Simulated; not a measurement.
# CdBr2 (R-3m): convergence with smearing width

Aim: find how far smearing width must go before the results for CdBr2 settle, at r2SCAN. This setting moves, with any that are tied to it; all else stays.

Program: an electronic-structure code. These are calculated values, not measurements. Logs are shortened: lines on timing, memory, paths and dates and some standing lists are left out, and cuts for length are marked.

### Step 1. The crystal as given

Symmetry: R-3m, No. 166, trigonal system. The conventional cell has a = 3.950 Å, b = 3.950 Å, c = 18.670 Å, α = 90.00°, β = 90.00°, γ = 120.00°. Cd (site symmetry -3m) has 6 Br at 2.76 Å as nearest neighbours. Br (site symmetry 3m) has 3 Cd at 2.76 Å as nearest neighbours.

### Step 2. With smearing width 0.3 eV

Contents of input.yaml:

```yaml
crystal:
  lattice:
    - [1.975, 1.1402667816, 6.2233333333]
    - [-1.975, 1.1402667816, 6.2233333333]
    - [0.0, -2.2805335633, 6.2233333333]
  atoms:
    - { symbol: Cd, position: [0.0, 0.0, 0.0] }
    - { symbol: Br, position: [0.75, 0.75, 0.75] }
    - { symbol: Br, position: [0.25, 0.25, 0.25] }
hamiltonian:
  xc: r2scan
  pseudopotentials: { kind: paw_fr }
magnetization:
  noncollinear: true
  spin_orbit: true
kpoints:
  mp_grid: { grid: [7, 7, 7] }
scf:
  occupations: { method: gaussian, width: 0.3 }
output:
  forces: true
  stress: true
  eigenvalues: true
```

Potentials or basis: built-in PAW.

Command:

```
dft run input.yaml --threads 2 --pin off --max-ram 5632MiB --backend cpu --events-out ev --progress --plain --runs-dir out
```

It took 33 s on 2 threads of Intel Xeon Platinum 8259CL at 2.50GHz (Skylake/Cascade Lake), shared host; peak memory 0.86 GiB.

What came out:

```
Free energy            : -13842.1223 eV
Pressure               : 2.1 GPa
Largest force          : 0.126 eV/Å
Band gap on the k mesh : 3.43 eV, indirect (least direct gap 3.56 eV)
```

### Step 3. With smearing width 0.2 eV

input.yaml, as its differences from that of step 2:

```diff
@@ -18,3 +18,3 @@
 scf:
-  occupations: { method: gaussian, width: 0.3 }
+  occupations: { method: gaussian, width: 0.2 }
 output:
```

Potentials or basis: built-in PAW.

Command:

```
dft run input.yaml --threads 2 --pin off --max-ram 5632MiB --backend cpu --events-out ev --progress --plain --runs-dir out
```

Run time: 33 s. Hardware: 2 threads of Intel Xeon Platinum 8259CL at 2.50GHz (Skylake/Cascade Lake), shared host; peak memory 0.88 GiB.

What came out:

| Quantity | Value |
| --- | --- |
| Free energy | -13842.1223 eV |
| Pressure | 2.1 GPa |
| Largest force | 0.126 eV/Å |
| Band gap on the k mesh | 3.43 eV, indirect (least direct gap 3.56 eV) |

### Step 4. With smearing width 0.15 eV

input.yaml, as its differences from that of step 3:

```diff
@@ -18,3 +18,3 @@
 scf:
-  occupations: { method: gaussian, width: 0.2 }
+  occupations: { method: gaussian, width: 0.15 }
 output:
```

Command:

```
dft run input.yaml --threads 2 --pin off --max-ram 5632MiB --backend cpu --events-out ev --progress --plain --runs-dir out
```

Run time: 35 s. Hardware: 2 threads of Intel Xeon Platinum 8259CL at 2.50GHz (Skylake/Cascade Lake), shared host; peak memory 0.88 GiB.

What came out:

| Quantity | Value |
| --- | --- |
| Free energy | -13842.1223 eV |
| Pressure | 2.1 GPa |
| Largest force | 0.126 eV/Å |
| Band gap on the k mesh | 3.43 eV, indirect (least direct gap 3.56 eV) |

### Step 5. With smearing width 0.1 eV

input.yaml, as its differences from that of step 4:

```diff
@@ -18,3 +18,3 @@
 scf:
-  occupations: { method: gaussian, width: 0.15 }
+  occupations: { method: gaussian, width: 0.1 }
 output:
```

Command:

```
dft run input.yaml --threads 2 --pin off --max-ram 5632MiB --backend cpu --events-out ev --progress --plain --runs-dir out
```

Wall time 34 s (2 threads of Intel Xeon Platinum 8259CL at 2.50GHz (Skylake/Cascade Lake), shared host); peak memory 0.87 GiB.

What came out:

| Quantity | Value |
| --- | --- |
| Free energy | -13842.1223 eV |
| Pressure | 2.1 GPa |
| Largest force | 0.125 eV/Å |
| Band gap on the k mesh | 3.43 eV, indirect (least direct gap 3.56 eV) |

### Step 6. With smearing width 0.05 eV

input.yaml, as its differences from that of step 5:

```diff
@@ -18,3 +18,3 @@
 scf:
-  occupations: { method: gaussian, width: 0.1 }
+  occupations: { method: gaussian, width: 0.05 }
 output:
```

Potentials or basis: built-in PAW.

Command:

```
dft run input.yaml --threads 2 --pin off --max-ram 5632MiB --backend cpu --events-out ev --progress --plain --runs-dir out
```

Wall time 35 s (2 threads of Intel Xeon Platinum 8259CL at 2.50GHz (Skylake/Cascade Lake), shared host); peak memory 0.88 GiB.

Results (log left out):

```yaml
Free_energy: -13842.1223 eV
Pressure: 2.1 GPa
Largest_force: 0.126 eV/Å
Band_gap_on_the_k_mesh: 3.43 eV, indirect (least direct gap 3.56 eV)
```

### Step 7. With smearing width 0.025 eV

input.yaml, as its differences from that of step 6:

```diff
@@ -18,3 +18,3 @@
 scf:
-  occupations: { method: gaussian, width: 0.05 }
+  occupations: { method: gaussian, width: 0.025 }
 output:
```

Command:

```
dft run input.yaml --threads 2 --pin off --max-ram 5632MiB --backend cpu --events-out ev --progress --plain --runs-dir out
```

It took 29 s on 2 threads of Intel Xeon Platinum 8259CL at 2.50GHz (Skylake/Cascade Lake), shared host; peak memory 0.87 GiB.

It converged, with:

| Quantity | Value |
| --- | --- |
| Free energy | -13842.1223 eV |
| Pressure | 2.1 GPa |
| Largest force | 0.126 eV/Å |
| Band gap on the k mesh | 3.43 eV, indirect (least direct gap 3.56 eV) |

### Step 8. With smearing width 0.01 eV

input.yaml, as its differences from that of step 7:

```diff
@@ -18,3 +18,3 @@
 scf:
-  occupations: { method: gaussian, width: 0.025 }
+  occupations: { method: gaussian, width: 0.01 }
 output:
```

Command:

```
dft run input.yaml --threads 2 --pin off --max-ram 5632MiB --backend cpu --events-out ev --progress --plain --runs-dir out
```

It took 32 s on 2 threads of Intel Xeon Platinum 8259CL at 2.50GHz (Skylake/Cascade Lake), shared host; peak memory 0.88 GiB.

Results (log left out):

```
Free energy            : -13842.1223 eV
Pressure               : 2.1 GPa
Largest force          : 0.126 eV/Å
Band gap on the k mesh : 3.43 eV, indirect (least direct gap 3.56 eV)
```

### Step 9. With smearing width 0.005 eV

input.yaml, as its differences from that of step 8:

```diff
@@ -18,3 +18,3 @@
 scf:
-  occupations: { method: gaussian, width: 0.01 }
+  occupations: { method: gaussian, width: 0.005 }
 output:
```

Potentials or basis: built-in PAW.

Command:

```
dft run input.yaml --threads 2 --pin off --max-ram 5632MiB --backend cpu --events-out ev --progress --plain --runs-dir out
```

What it wrote:

```text
Warning: RAYON_NUM_THREADS=2 ignored (pool sized by the plan → 2); use --threads N
basis.fft_grid_basis auto: the FFT boxes are laid along the combinations [[1, 0, -1], [0, 1, -1], [0, 0, 1]] of the cell's own vectors, 3.950, 3.950 and 6.628 Å long. The dense box has 30×30×50 points. Along the cell's own vectors, as sized, it would have 50×50×50, 2.78 times as many. Of the 12 symmetry operations that the crystal satisfies within crystal.symmetry.tolerance (time reversal apart; of a slab, those that keep its plane) the dense box along the cell's own vectors carries 12, and the one as laid loses 8 of those. basis.fft_grid_basis: typed keeps the cell's own vectors: state it where this run's energies or levels are differenced outside the engine with another run's, or held beside a run that keeps those vectors.
Engine: dft, x86_64-unknown-linux-gnu
Pseudopotentials: kind: paw_fr
Pseudopotential: Cd, paw_fr, valence charge 20, recommended cutoff 500 eV (meta_gga), Cd.paw#standard-fr
Pseudopotential: Br, paw_fr, valence charge 7, recommended cutoff 500 eV (meta_gga), Br.paw#standard-fr
Functional definition: r2SCAN
  parameter k0 = 0.174
  parameter k1 = 0.065
  parameter a1 = 4.9479
  exchange = r2scan_x(k0 = k0, k1 = k1, a1 = a1)
  correlation = r2scan_c
non-collinear run that drives no moment, with spin-orbit: no starting moment large enough to seed its density (crystal.atoms[].spin), no starting occupations that ask for one, no magnetisation constraint and no magnetic field, so the semilocal B_xc is pinned to zero
Crystal: 3 atoms, lattice volume = 84.091 Å³
Basis set: ecut = 500 eV, 2105 PW (Γ), FFT grids on a1−a3, a2−a3, a3, exchange–correlation on 120×120×200 points (64 copies of the dense FFT grid, shifted against one another)
Bands: 42, of which v1, the nominal top of the filled ones, is band 34 counted from 1 (33 counted from 0)
[... 48 lines left out ...]
  E_vtau       = 28.345545  (kinetic-family band-sum trace: ∫τ·v_τ [+ j·A + Jᵃ·Aᵃ] dr)
  E_ewald      = -2667.466100
  E_core_change = -0.882007  (= ΣΔE_core)
  E_smearing   = -0.000000  (= −TS)
  E_closure    = -0.000000  (closes the sum)
  Σ components = -13842.122261   (vs F -13842.122261, Δ=0.00e0)
--- Forces (eV/Å), atoms counted from 1 ---
  atom   1  Cd     0.00000000     0.00000000    -0.00000000
  atom   2  Br    -0.00000000    -0.00000000     0.12553342
  atom   3  Br     0.00000000     0.00000000    -0.12553342
  max |Σ_I F_I| component: 3.89e-29 eV/Å
--- Stress (GPa, compression-positive) ---
        2.098326       0.000000       0.000000
        0.000000       2.098326       0.000000
        0.000000       0.000000       1.976700
  P = ⅓ Tr σ = 2.0578 GPa (20.578 kbar)
--- Band table (eV; the first three rows and the last of 44) ---
  k-point 0: bands = ["-99.2648", "-99.2648", "-63.4244", "-63.4244", "-57.7077", "-57.7077", "-57.7043", "-57.7043", "-10.1897", "-10.1897", "-9.5087", "-9.5087", "-3.3637", "-3.3637", "-3.2929", "-3.2929", "-2.7745", "-2.7745", "-2.5627", "-2.5627", "-2.5387", "-2.5387", "0.6793", "0.6793", "3.4198", "3.4198", "3.8816", "3.8816", "3.9072", "3.9072", "4.1285", "4.1285", "4.1925", "4.1925", "7.7552", "7.7552", "10.1699", "10.1699", "12.7747", "12.7747", "13.0312", "13.0312"]
  k-point 1: bands = ["-99.2648", "-99.2648", "-63.4245", "-63.4245", "-57.7078", "-57.7078", "-57.7043", "-57.7043", "-10.0965", "-10.0965", "-9.5042", "-9.5042", "-3.3374", "-3.3374", "-3.2636", "-3.2636", "-2.7342", "-2.7342", "-2.5620", "-2.5620", "-2.5264", "-2.5264", "0.7678", "0.7678", "2.9375", "2.9375", "3.3215", "3.3215", "3.6420", "3.6420", "3.9665", "3.9665", "4.1434", "4.1434", "8.5037", "8.5037", "10.8862", "10.8862", "12.0987", "12.0987", "13.2717", "13.2717"]
  k-point 2: bands = ["-99.2648", "-99.2648", "-63.4246", "-63.4246", "-57.7081", "-57.7081", "-57.7044", "-57.7044", "-9.8702", "-9.8702", "-9.4978", "-9.4978", "-3.3109", "-3.3109", "-3.1763", "-3.1763", "-2.6908", "-2.6908", "-2.5055", "-2.5055", "-2.4899", "-2.4899", "0.8972", "0.8972", "1.9973", "1.9973", "2.4930", "2.4930", "3.1607", "3.1607", "3.7664", "3.7664", "3.9994", "3.9994", "9.1607", "9.1607", "11.2445", "11.2445", "12.8318", "12.8318", "13.8384", "13.8384"]
  k-point 43: bands = ["-99.2648", "-99.2648", "-63.4245", "-63.4245", "-57.7078", "-57.7078", "-57.7043", "-57.7043", "-9.9333", "-9.9333", "-9.6943", "-9.6943", "-3.3390", "-3.3390", "-3.2609", "-3.2609", "-2.7273", "-2.7273", "-2.5652", "-2.5652", "-2.5161", "-2.5161", "1.2252", "1.2252", "2.6735", "2.6735", "3.1973", "3.1973", "3.3725", "3.3725", "3.8005", "3.8005", "4.1912", "4.1912", "9.2256", "9.2256", "11.0406", "11.0406", "12.7187", "12.7187", "13.4503", "13.4503"]
```

Run time: 33 s. Hardware: 2 threads of Intel Xeon Platinum 8259CL at 2.50GHz (Skylake/Cascade Lake), shared host; peak memory 0.88 GiB.

What came out:

```
Free energy            : -13842.1223 eV
Pressure               : 2.1 GPa
Largest force          : 0.126 eV/Å
Band gap on the k mesh : 3.43 eV, indirect (least direct gap 3.56 eV)
```

### Step 10. Result

| smearing width | energy less the tightest run, at zero smearing (meV/atom) | SCF cycles | CPU time (s) | peak memory (GiB) |
| --- | --- | --- | --- | --- |
| 0.3 eV | 0.00 | 8 | 63 | 0.86 |
| 0.2 eV | 0.00 | 8 | 62 | 0.88 |
| 0.15 eV | 0.00 | 8 | 66 | 0.88 |
| 0.1 eV | 0.00 | 7 | 66 | 0.87 |
| 0.05 eV | 0.00 | 8 | 67 | 0.88 |
| 0.025 eV | 0.00 | 8 | 56 | 0.87 |
| 0.01 eV | 0.00 | 8 | 61 | 0.88 |
| 0.005 eV | 0.00 | 8 | 63 | 0.88 |

Against the tightest run, the energy stays within 1 meV/atom from 0.3 eV on. The tightest run that finished is the yardstick and may itself not be fully converged.

Caveats: odd divisions of the mesh miss points on the zone boundary, where band edges often lie, so the gap on the mesh can be too wide; the cell's inner coordinates are idealised or old, which leaves forces on the atoms; the PAW data sets come from PBE, with cores solved anew for the run's functional, which leaves a small shift of forces and pressure.
